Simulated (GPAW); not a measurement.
# Sr (Fm-3m) in GPAW: notebook, part 2 of 2

GPAW 26.7.0. The steps go on from the part before.

### 5 Relaxation of cell and atoms, PBEsol+D3(BJ)+ATM

run.py reads:

```python
from ase import Atoms
from ase.calculators.mixing import SumCalculator
from ase.filters import FrechetCellFilter
from ase.io import write
from ase.optimize import BFGS
from dftd3.ase import DFTD3
from gpaw import GPAW, PW, setup_paths

setup_paths.insert(0, '.')

atoms = Atoms(['Sr'],
              cell=[[0.0, 3.04235, 3.04235],
                    [3.04235, 0.0, 3.04235],
                    [3.04235, 3.04235, 0.0]],
              scaled_positions=[[0.0, 0.0, 0.0]],
              pbc=True)

calc = GPAW(mode=PW(600),
            xc='PBEsol',
            kpts={'size': (8, 8, 8), 'gamma': True},
            occupations={'name': 'fermi-dirac', 'width': 0.05},
            nbands=12,
            convergence={'density': 1e-05, 'forces': 0.0001},
            maxiter=150,
            txt='gpaw.txt')
atoms.calc = SumCalculator([calc, DFTD3(damping='d3bj', params_tweaks=dict(method='pbesol', atm=True))])
opt = BFGS(FrechetCellFilter(atoms), trajectory='relax.traj', logfile='-')
done = opt.run(fmax=0.02, steps=60)
calc.write('gs.gpw')
write('result.traj', atoms)
print('Converged:', done)
print('Cell:', atoms.cell.cellpar().round(4))
print('Volume:', round(atoms.get_volume(), 4))
print(atoms.get_scaled_positions().round(5))
```

Command:

```console
$ gpaw-setup -f PBEsol Sr
$ OMP_NUM_THREADS=1 python run.py
```

Wall time 41 s (1 thread of Intel Xeon Platinum 8259CL at 2.50GHz (Skylake/Cascade Lake), shared host); peak memory 0.2 GiB.

The run converged. Its results:

```
Free energy                            : -2.1278 eV
Relaxed volume                         : 49.15 Å³/atom
Relaxed cell                           : a = 4.111 Å, b = 4.111 Å, c = 4.111 Å, α = 60.00°, β = 60.00°, γ = 60.00°
Space group after relaxing (to 0.05 Å) : Fm-3m (No. 225)
Energy gained by relaxing              : 37.9 meV/atom
Ionic steps                            : 4
Pressure after relaxing                : 0.0 GPa
Band gap on the k mesh                 : none (metal or under the smearing width)
Dispersion energy per atom             : -0.247 eV
```

Step by step:
```tsv
step	energy change (eV)	largest force (eV/Å)	pressure (GPa)	volume (Å³)
1	0.0000	0.0000	-1.48	56.32
2	-0.0109	0.0000	-1.29	55.08
3	-0.0375	0.0000	0.19	48.41
4	-0.0379	0.0000	-0.02	49.15
```

Final structure:
```
Sr
1.0
     0.00000    2.90727    2.90727
     2.90727    0.00000    2.90727
     2.90727    2.90727    0.00000
Sr
1
Cartesian
  0.0000 0.0000 0.0000
```

Levels at points of the mesh, in eV from the Fermi level:
```csv
k point,band 3,band 4,band 5,band 6,band 7,band 8
"(0.00, 0.00, 0.00)",-18.19,-18.19,-3.84,2.47,2.47,2.47
"(0.50, 0.50, 0.00)",-18.30,-18.30,-0.76,0.26,1.30,5.34
"(0.50, 0.50, 0.50)",-18.23,-18.23,-1.19,0.21,2.29,2.29
```

Caveat: the real-space grid changes only in steps as the cell moves; pairwise dispersion overbinds metals, which lowers pressure and volume.

### 6 Relaxation of cell and atoms, PBEsol+D4

Edit run.py of step 5 so:

```diff
@@ -5,3 +5,3 @@
 from ase.optimize import BFGS
-from dftd3.ase import DFTD3
+from dftd4.ase import DFTD4
 from gpaw import GPAW, PW, setup_paths
@@ -25,3 +25,3 @@
             txt='gpaw.txt')
-atoms.calc = SumCalculator([calc, DFTD3(damping='d3bj', params_tweaks=dict(method='pbesol', atm=True))])
+atoms.calc = SumCalculator([calc, DFTD4(method='pbesol')])
 opt = BFGS(FrechetCellFilter(atoms), trajectory='relax.traj', logfile='-')
```

Potentials or basis: PAW data sets generated in the run's folder for this functional, pw.

Command:

```console
$ gpaw-setup -f PBEsol Sr
$ OMP_NUM_THREADS=1 python run.py
```

gpaw.txt:

```text
__  _  _
 | _ |_)|_||  |
 |__||  | ||/\| - 26.7.0

Input parameters:
  mode=PW(ecut=600.0),
  convergence={'density': 1e-05, 'forces': 0.0001},
  kpts=MonkhorstPack(size=(8, 8, 8), gamma=True),
  maxiter=150,
  nbands=12,
  occupations=Occupations(name='fermi-dirac', width=0.05),
  xc=XC(name='PBEsol')

Diagonalizing LCAO Hamiltonian
Converting LCAO to pw mode

       Sr

Atoms  # Å, Bohr magnetons
|   | symbol |        x |        y |        z |    initial magnetic moments |
|---|--------|----------|----------|----------|-----------------------------|
| 0 |     Sr | 0.000000 | 0.000000 | 0.000000 | ( 0.0000,  0.0000,  0.0000) |

Unit cell  # Å
| periodic |        x |        y |        z |  lengths |    angles |
|----------|----------|----------|----------|----------|-----------|
|      yes | 0.000000 | 3.042350 | 3.042350 | 4.302533 | 60.000000 |
|      yes | 3.042350 | 0.000000 | 3.042350 | 4.302533 | 60.000000 |
|      yes | 3.042350 | 3.042350 | 0.000000 | 4.302533 | 60.000000 |

Number of symmetries: 48
Symmetry operations  # r_c * U_cc + t_c -> r_c
|    | kind |            matrix            |
|----|------|------------------------------|
|  0 |  σ   |  1, 0, 0,  1, 0,-1,  1,-1, 0 |
|  1 |  C2  |  1, 0, 0,  1,-1, 0,  1, 0,-1 |
|  2 |  E   |  1, 0, 0,  0, 1, 0,  0, 0, 1 |
|  3 |  σ   |  1, 0, 0,  0, 0, 1,  0, 1, 0 |
|  4 |  C4  |  1, 0,-1,  1, 0, 0,  1,-1, 0 |
|  5 |  S6  |  1, 0,-1,  1,-1, 0,  1, 0, 0 |
|  6 |  σ   |  1, 0,-1,  0, 1,-1,  0, 0,-1 |
|  7 |  C3  |  1, 0,-1,  0, 0,-1,  0, 1,-1 |
|  8 |  S6  |  1,-1, 0,  1, 0, 0,  1, 0,-1 |
|  9 |  C4  |  1,-1, 0,  1, 0,-1,  1, 0, 0 |
| 10 |  C3  |  1,-1, 0,  0,-1, 1,  0,-1, 0 |
| 11 |  σ   |  1,-1, 0,  0,-1, 0,  0,-1, 1 |
| 12 |  σ   |  0, 1, 0,  1, 0, 0,  0, 0, 1 |
| 13 |  C4  |  0, 1, 0,  0, 1,-1, -1, 1, 0 |
[... 194 lines left out ...]
Stress tensor  # eV/Ang^3
|         x |         y |         z |
|-----------|-----------|-----------|
|  0.005323 | -0.000000 |  0.000000 |
| -0.000000 |  0.005323 | -0.000000 |
|  0.000000 | -0.000000 |  0.005323 |

Forces  # eV/Ang
|        x |       y |       z |
|----------|---------|---------|
| -0.00000 | 0.00000 | 0.00000 |  # Sr   0

Interpolating wave functions to new cell

       Sr

Atoms  # Å, Bohr magnetons
|   | symbol |         x |        y |         z |    initial magnetic moments |
|---|--------|-----------|----------|-----------|-----------------------------|
| 0 |     Sr | -0.000000 | 0.000000 | -0.000000 | ( 0.0000,  0.0000,  0.0000) |

Unit cell  # Å
| periodic |        x |        y |        z |  lengths |    angles |
|----------|----------|----------|----------|----------|-----------|
|      yes | 0.000000 | 3.025823 | 3.025823 | 4.279161 | 60.000000 |
|      yes | 3.025823 | 0.000000 | 3.025823 | 4.279161 | 60.000000 |
|      yes | 3.025823 | 3.025823 | 0.000000 | 4.279161 | 60.000000 |

Number of symmetries: 48
Symmetry operations  # r_c * U_cc + t_c -> r_c
|    | kind |            matrix            |
|----|------|------------------------------|
|  0 |  σ   |  1, 0, 0,  1, 0,-1,  1,-1, 0 |
|  1 |  C2  |  1, 0, 0,  1,-1, 0,  1, 0,-1 |
|  2 |  E   |  1, 0, 0,  0, 1, 0,  0, 0, 1 |
|  3 |  σ   |  1, 0, 0,  0, 0, 1,  0, 1, 0 |
|  4 |  C4  |  1, 0,-1,  1, 0, 0,  1,-1, 0 |
|  5 |  S6  |  1, 0,-1,  1,-1, 0,  1, 0, 0 |
|  6 |  σ   |  1, 0,-1,  0, 1,-1,  0, 0,-1 |
|  7 |  C3  |  1, 0,-1,  0, 0,-1,  0, 1,-1 |
|  8 |  S6  |  1,-1, 0,  1, 0, 0,  1, 0,-1 |
|  9 |  C4  |  1,-1, 0,  1, 0,-1,  1, 0, 0 |
| 10 |  C3  |  1,-1, 0,  0,-1, 1,  0,-1, 0 |
| 11 |  σ   |  1,-1, 0,  0,-1, 0,  0,-1, 1 |
| 12 |  σ   |  0, 1, 0,  1, 0, 0,  0, 0, 1 |
| 13 |  C4  |  0, 1, 0,  0, 1,-1, -1, 1, 0 |
[... 177 lines left out ...]
|          0 |       -33.101 |     2.000 |
|          1 |       -15.019 |     2.000 |
|          2 |       -15.019 |     2.000 |
|          3 |       -15.019 |     2.000 |
|          4 |        -0.223 |     2.000 |
|          5 |         5.770 |     0.000 |
|          6 |         5.770 |     0.000 |
|          7 |         5.770 |     0.000 |
|          8 |         7.229 |     0.000 |
|          9 |         7.229 |     0.000 |
|         10 |        10.416 |     0.000 |
|         11 |        12.449 |     0.000 |

No gap
No difference between direct/indirect transitions

Stress tensor  # eV/Ang^3
|         x |        y |         z |
|-----------|----------|-----------|
|  0.004330 | 0.000000 | -0.000000 |
|  0.000000 | 0.004330 |  0.000000 |
| -0.000000 | 0.000000 |  0.004330 |

Forces  # eV/Ang
|        x |        y |        z |
|----------|----------|----------|
| -0.00000 | -0.00000 | -0.00000 |  # Sr   0

Interpolating wave functions to new cell

       Sr

Atoms  # Å, Bohr magnetons
|   | symbol |         x |        y |        z |    initial magnetic moments |
|---|--------|-----------|----------|----------|-----------------------------|
| 0 |     Sr | -0.000000 | 0.000000 | 0.000000 | ( 0.0000,  0.0000,  0.0000) |

Unit cell  # Å
| periodic |        x |         y |         z |  lengths |    angles |
|----------|----------|-----------|-----------|----------|-----------|
|      yes | 0.000000 |  2.936124 |  2.936124 | 4.152306 | 60.000000 |
|      yes | 2.936124 | -0.000000 |  2.936124 | 4.152306 | 60.000000 |
|      yes | 2.936124 |  2.936124 | -0.000000 | 4.152306 | 60.000000 |

Number of symmetries: 48
Symmetry operations  # r_c * U_cc + t_c -> r_c
|    | kind |            matrix            |
|----|------|------------------------------|
|  0 |  σ   |  1, 0, 0,  1, 0,-1,  1,-1, 0 |
|  1 |  C2  |  1, 0, 0,  1,-1, 0,  1, 0,-1 |
|  2 |  E   |  1, 0, 0,  0, 1, 0,  0, 0, 1 |
|  3 |  σ   |  1, 0, 0,  0, 0, 1,  0, 1, 0 |
|  4 |  C4  |  1, 0,-1,  1, 0, 0,  1,-1, 0 |
|  5 |  S6  |  1, 0,-1,  1,-1, 0,  1, 0, 0 |
|  6 |  σ   |  1, 0,-1,  0, 1,-1,  0, 0,-1 |
|  7 |  C3  |  1, 0,-1,  0, 0,-1,  0, 1,-1 |
|  8 |  S6  |  1,-1, 0,  1, 0, 0,  1, 0,-1 |
|  9 |  C4  |  1,-1, 0,  1, 0,-1,  1, 0, 0 |
| 10 |  C3  |  1,-1, 0,  0,-1, 1,  0,-1, 0 |
| 11 |  σ   |  1,-1, 0,  0,-1, 0,  0,-1, 1 |
| 12 |  σ   |  0, 1, 0,  1, 0, 0,  0, 0, 1 |
| 13 |  C4  |  0, 1, 0,  0, 1,-1, -1, 1, 0 |
[... 193 lines left out ...]
Stress tensor  # eV/Ang^3
|         x |         y |         z |
|-----------|-----------|-----------|
| -0.002358 | -0.000000 | -0.000000 |
| -0.000000 | -0.002358 |  0.000000 |
| -0.000000 |  0.000000 | -0.002358 |

Forces  # eV/Ang
|       x |       y |       z |
|---------|---------|---------|
| 0.00000 | 0.00000 | 0.00000 |  # Sr   0

Interpolating wave functions to new cell

       Sr

Atoms  # Å, Bohr magnetons
|   | symbol |         x |        y |        z |    initial magnetic moments |
|---|--------|-----------|----------|----------|-----------------------------|
| 0 |     Sr | -0.000000 | 0.000000 | 0.000000 | ( 0.0000,  0.0000,  0.0000) |

Unit cell  # Å
| periodic |        x |         y |         z |  lengths |    angles |
|----------|----------|-----------|-----------|----------|-----------|
|      yes | 0.000000 |  2.950437 |  2.950437 | 4.172549 | 60.000000 |
|      yes | 2.950437 | -0.000000 |  2.950437 | 4.172549 | 60.000000 |
|      yes | 2.950437 |  2.950437 | -0.000000 | 4.172549 | 60.000000 |

Number of symmetries: 48
Symmetry operations  # r_c * U_cc + t_c -> r_c
|    | kind |            matrix            |
|----|------|------------------------------|
|  0 |  σ   |  1, 0, 0,  1, 0,-1,  1,-1, 0 |
|  1 |  C2  |  1, 0, 0,  1,-1, 0,  1, 0,-1 |
|  2 |  E   |  1, 0, 0,  0, 1, 0,  0, 0, 1 |
|  3 |  σ   |  1, 0, 0,  0, 0, 1,  0, 1, 0 |
|  4 |  C4  |  1, 0,-1,  1, 0, 0,  1,-1, 0 |
|  5 |  S6  |  1, 0,-1,  1,-1, 0,  1, 0, 0 |
|  6 |  σ   |  1, 0,-1,  0, 1,-1,  0, 0,-1 |
|  7 |  C3  |  1, 0,-1,  0, 0,-1,  0, 1,-1 |
|  8 |  S6  |  1,-1, 0,  1, 0, 0,  1, 0,-1 |
|  9 |  C4  |  1,-1, 0,  1, 0,-1,  1, 0, 0 |
| 10 |  C3  |  1,-1, 0,  0,-1, 1,  0,-1, 0 |
| 11 |  σ   |  1,-1, 0,  0,-1, 0,  0,-1, 1 |
| 12 |  σ   |  0, 1, 0,  1, 0, 0,  0, 0, 1 |
| 13 |  C4  |  0, 1, 0,  0, 1,-1, -1, 1, 0 |
[... 193 lines left out ...]
Stress tensor  # eV/Ang^3
|         x |         y |         z |
|-----------|-----------|-----------|
| -0.001129 |  0.000000 |  0.000000 |
|  0.000000 | -0.001129 |  0.000000 |
|  0.000000 |  0.000000 | -0.001129 |

Forces  # eV/Ang
|       x |        y |        z |
|---------|----------|----------|
| 0.00000 | -0.00000 | -0.00000 |  # Sr   0

# Writing to gs.gpw (mode='')
```

Wall time 41 s (1 thread of Intel Xeon Platinum 8259CL at 2.50GHz (Skylake/Cascade Lake), shared host); peak memory 0.2 GiB.

Results:

| Item | Value |
| --- | --- |
| Free energy | -1.9425 eV |
| Relaxed volume | 51.37 Å³/atom |
| Relaxed cell | a = 4.173 Å, b = 4.173 Å, c = 4.173 Å, α = 60.00°, β = 60.00°, γ = 60.00° |
| Space group after relaxing (to 0.05 Å) | Fm-3m (No. 225) |
| Energy gained by relaxing | -12.8 meV/atom |
| Ionic steps | 4 |
| Pressure after relaxing | 0.0 GPa |
| Band gap on the k mesh | none (metal or under the smearing width) |
| Dispersion energy per atom | -0.055 eV |

Step by step:
| step | energy change (eV) | largest force (eV/Å) | pressure (GPa) | volume (Å³) |
| --- | --- | --- | --- | --- |
| 1 | 0.0000 | 0.0000 | -1.08 | 56.32 |
| 2 | -0.0059 | 0.0000 | -0.93 | 55.41 |
| 3 | 0.0132 | 0.0000 | 0.20 | 50.62 |
| 4 | 0.0128 | 0.0000 | 0.01 | 51.37 |

Final structure:
```
Sr
1.0
     0.00000    2.95044    2.95044
     2.95044    0.00000    2.95044
     2.95044    2.95044    0.00000
Sr
1
Cartesian
  0.0000 0.0000 0.0000
```

Caveat: the real-space grid changes only in steps as the cell moves; pairwise dispersion overbinds metals, which lowers pressure and volume.

### 7 Summary

```csv
level,gap on the mesh (eV),pressure (GPa),relaxed volume (Å³/atom)
PBEsol,none,0.1,51.89
PBEsol+D3,none,0.0,51.17
PBEsol+D3(BJ),none,0.0,48.98
PBEsol+D3(BJ)+ATM,none,0.0,49.15
PBEsol+D4,none,0.0,51.37
```

Alike in all rows: task relaxation of cell and atoms; potentials or basis PAW data sets generated in the run's folder for this functional, pw; no spin polarisation; cell relaxed; k mesh 8 × 8 × 8; cutoff (eV) 600; smearing fermi-dirac 0.05 eV.

Caveats: the real-space grid changes only in steps as the cell moves; pairwise dispersion overbinds metals, which lowers pressure and volume (some runs).

Total energies depend on the potentials used, so only differences within one code and one set of settings carry meaning.
